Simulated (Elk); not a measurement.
LiCl in Elk: the effect of functional

Crystal: LiCl.

```xyz
2
Lattice="0.0000 2.5648 2.5648 2.5648 0.0000 2.5648 2.5648 2.5648 0.0000" Properties=species:S:1:pos:R:3 pbc="T T T"
Cl    2.5648    2.5648    2.5648
Li    0.0000    0.0000    0.0000
```

Alike in all runs:

```yaml
Program: Elk 11.2.3 (patched build)
Task: band structure
Potentials_or_basis: APW+lo
rgkmax: 8
k_mesh: 9 × 9 × 9
Occupations: fermi-dirac, width 0.05 eV
Spin: no spin polarisation
```

```csv
functional,gap on the mesh (eV)
PBE,?
LDA,6.00
TB-mBJ,8.53
```

What does the run with functional PBE give?

gap on the mesh 6.35 eV.

Caveats: this is a model potential without an energy functional, so only levels have meaning (some runs).

Run times: 3 timed runs behind this (inputs of 2 atoms) took 8.7 to 29 s of wall time each, on 2 threads of Arm Neoverse V2. The hosts were shared, so the times are rough.
